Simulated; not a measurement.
Steps from a short run of molecular dynamics on a 2×2×2 supercell (16 atoms) of HgSe (F-43m), relaxed with r2SCAN; forces from PBEsol, 2×2×2 mesh, Fermi-Dirac smearing of 0.112 eV, a Langevin thermostat at fixed volume, set at 1300 K. Classical nuclei, no spin polarisation; a few dozen steps show the first response, not equilibrium.

Cell vectors in Å:
```
0.0000 6.1853 6.1853
6.1853 0.0000 6.1853
6.1853 6.1853 0.0000
```

Question: At 9 fs the positions in Å are
```
Hg   0.003   0.000  -0.018
Se   1.550   1.585   1.538
Hg   3.094   3.078  -0.038
Se   4.650   4.674   1.543
Hg   3.069  -0.007   3.114
Se   4.643   1.536   4.635
Hg   6.189   3.085   3.054
Se   7.699   4.600   4.674
Hg  -0.015   3.099   3.080
Se   1.569   4.631   4.665
Hg   3.080   6.229   3.080
Se   4.682   7.718   4.695
Hg   3.118   3.064   6.212
Se   4.672   4.623   7.795
Hg   6.178   6.221   6.199
Se   7.726   7.703   7.747
```
What are the forces, and how far does the free energy (smearing included) lie above that of step 0, with the atoms on their sites?

Answer: 4.2 meV an atom; forces in eV/Å:
```
Hg   0.091   0.014   0.037
Se   0.030  -0.246   0.106
Hg   0.091   0.101   0.158
Se  -0.083  -0.130   0.027
Hg  -0.102  -0.015  -0.012
Se  -0.021   0.061  -0.021
Hg  -0.119   0.091   0.064
Se   0.039   0.187  -0.154
Hg   0.210  -0.082   0.217
Se   0.060  -0.019  -0.037
Hg   0.134  -0.204   0.207
Se  -0.192   0.089  -0.328
Hg   0.033   0.112  -0.021
Se  -0.292   0.168  -0.274
Hg   0.048  -0.321   0.084
Se   0.071   0.196  -0.052
```

Question: At 12 fs the positions in Å are
```
Hg   0.000  -0.002  -0.021
Se   1.550   1.598   1.537
Hg   3.095   3.072  -0.051
Se   4.651   4.683   1.541
Hg   3.060  -0.013   3.118
Se   4.640   1.536   4.629
Hg   6.191   3.081   3.042
Se   7.688   4.585   4.685
Hg  -0.016   3.101   3.079
Se   1.578   4.628   4.676
Hg   3.077   6.244   3.077
Se   4.696   7.712   4.713
Hg   3.128   3.057   6.221
Se   4.680   4.615   7.816
Hg   6.176   6.232   6.202
Se   7.729   7.691   7.754
```
What are the forces, and how far does the free energy (smearing included) lie above that of step 0, with the atoms on their sites?

Answer: 7.3 meV an atom; forces in eV/Å:
```
Hg   0.113   0.037   0.034
Se   0.035  -0.329   0.126
Hg   0.108   0.125   0.207
Se  -0.099  -0.168   0.043
Hg  -0.132  -0.012  -0.013
Se  -0.004   0.054  -0.009
Hg  -0.153   0.114   0.077
Se   0.046   0.247  -0.195
Hg   0.283  -0.125   0.293
Se   0.068  -0.006  -0.053
Hg   0.192  -0.292   0.290
Se  -0.265   0.142  -0.452
Hg   0.038   0.131  -0.024
Se  -0.374   0.247  -0.371
Hg   0.086  -0.444   0.143
Se   0.056   0.278  -0.094
```

Question: At 15 fs the positions in Å are
```
Hg   0.000  -0.005  -0.026
Se   1.556   1.613   1.537
Hg   3.099   3.067  -0.065
Se   4.651   4.689   1.541
Hg   3.050  -0.021   3.123
Se   4.636   1.536   4.627
Hg   6.194   3.079   3.029
Se   7.679   4.570   4.695
Hg  -0.016   3.104   3.080
Se   1.592   4.623   4.691
Hg   3.072   6.257   3.073
Se   4.708   7.704   4.727
Hg   3.138   3.051   6.226
Se   4.686   4.609   7.834
Hg   6.172   6.245   6.204
Se   7.736   7.681   7.758
```
What are the forces, and how far does the free energy (smearing included) lie above that of step 0, with the atoms on their sites?

Answer: 11.0 meV an atom; forces in eV/Å:
```
Hg   0.131   0.062   0.044
Se   0.017  -0.416   0.144
Hg   0.129   0.143   0.248
Se  -0.095  -0.189   0.049
Hg  -0.151   0.001  -0.009
Se   0.025   0.029  -0.018
Hg  -0.183   0.129   0.091
Se   0.037   0.309  -0.231
Hg   0.352  -0.158   0.357
Se   0.043   0.018  -0.094
Hg   0.257  -0.387   0.374
Se  -0.340   0.218  -0.578
Hg   0.052   0.145  -0.012
Se  -0.433   0.309  -0.441
Hg   0.148  -0.571   0.214
Se   0.011   0.356  -0.140
```

Question: At 18 fs the positions in Å are
```
Hg   0.003  -0.007  -0.032
Se   1.564   1.626   1.537
Hg   3.103   3.064  -0.077
Se   4.648   4.693   1.543
Hg   3.043  -0.027   3.126
Se   4.630   1.540   4.625
Hg   6.198   3.078   3.016
Se   7.672   4.555   4.706
Hg  -0.014   3.107   3.081
Se   1.602   4.617   4.707
Hg   3.069   6.267   3.068
Se   4.719   7.695   4.739
Hg   3.149   3.045   6.231
Se   4.692   4.606   7.851
Hg   6.168   6.257   6.206
Se   7.742   7.672   7.764
```
What are the forces, and how far does the free energy (smearing included) lie above that of step 0, with the atoms on their sites?

Answer: 15.1 meV an atom; forces in eV/Å:
```
Hg   0.124   0.088   0.062
Se  -0.015  -0.489   0.165
Hg   0.157   0.145   0.280
Se  -0.066  -0.196   0.036
Hg  -0.172   0.008   0.002
Se   0.071  -0.009  -0.023
Hg  -0.212   0.142   0.111
Se   0.023   0.382  -0.273
Hg   0.415  -0.196   0.407
Se   0.030   0.044  -0.136
Hg   0.318  -0.475   0.468
Se  -0.433   0.307  -0.703
Hg   0.061   0.165   0.011
Se  -0.487   0.355  -0.508
Hg   0.226  -0.699   0.296
Se  -0.040   0.427  -0.195
```

Question: At 39 fs the positions in Å are
```
Hg   0.012  -0.033  -0.086
Se   1.596   1.723   1.505
Hg   3.108   3.058  -0.163
Se   4.605   4.692   1.543
Hg   2.972  -0.061   3.142
Se   4.605   1.598   4.613
Hg   6.200   3.059   2.935
Se   7.623   4.469   4.740
Hg  -0.012   3.104   3.072
Se   1.660   4.624   4.792
Hg   3.054   6.297   3.041
Se   4.797   7.643   4.730
Hg   3.175   3.040   6.251
Se   4.735   4.643   7.981
Hg   6.123   6.343   6.238
Se   7.782   7.642   7.823
```
What are the forces, and how far does the free energy (smearing included) lie above that of step 0, with the atoms on their sites?

Answer: 53.8 meV an atom; forces in eV/Å:
```
Hg  -0.085   0.308   0.215
Se  -0.126  -0.992   0.397
Hg   0.522   0.023   0.304
Se   0.193  -0.172  -0.117
Hg  -0.257   0.178   0.103
Se   0.155  -0.364   0.012
Hg  -0.365   0.309   0.235
Se  -0.157   0.861  -0.494
Hg   0.803  -0.401   0.650
Se  -0.045   0.038  -0.419
Hg   0.795  -1.041   1.038
Se  -1.114   0.941  -1.231
Hg   0.190   0.239   0.210
Se  -0.829   0.592  -1.012
Hg   0.791  -1.376   0.954
Se  -0.470   0.855  -0.846
```

Question: At 42 fs the positions in Å are
```
Hg   0.013  -0.039  -0.093
Se   1.593   1.736   1.497
Hg   3.107   3.058  -0.174
Se   4.596   4.688   1.541
Hg   2.959  -0.063   3.140
Se   4.599   1.608   4.615
Hg   6.203   3.053   2.930
Se   7.615   4.453   4.743
Hg  -0.012   3.105   3.070
Se   1.672   4.631   4.803
Hg   3.056   6.301   3.039
Se   4.808   7.640   4.717
Hg   3.175   3.045   6.253
Se   4.737   4.659   7.999
Hg   6.119   6.359   6.243
Se   7.787   7.643   7.832
```
What are the forces, and how far does the free energy (smearing included) lie above that of step 0, with the atoms on their sites?

Answer: 59.7 meV an atom; forces in eV/Å:
```
Hg  -0.139   0.342   0.236
Se  -0.123  -1.047   0.432
Hg   0.593  -0.011   0.304
Se   0.237  -0.170  -0.130
Hg  -0.278   0.209   0.133
Se   0.160  -0.423   0.011
Hg  -0.416   0.348   0.250
Se  -0.190   0.958  -0.522
Hg   0.827  -0.389   0.644
Se  -0.071   0.035  -0.475
Hg   0.843  -1.105   1.080
Se  -1.172   0.985  -1.232
Hg   0.217   0.234   0.246
Se  -0.816   0.585  -1.059
Hg   0.829  -1.425   1.022
Se  -0.501   0.874  -0.940
```

The PBEsol dynamics run behind this (16 atoms in its input) was stopped at its time limit after 7.6 min of wall time on 4 threads of Arm Neoverse N1, with a peak memory of 2.2 GiB. Launch command: `dft run input.yaml --threads 4 --pin off --max-ram 3686MiB --backend cpu --events-out ev --progress --plain --runs-dir out`. The host was shared, and the program was a development build.
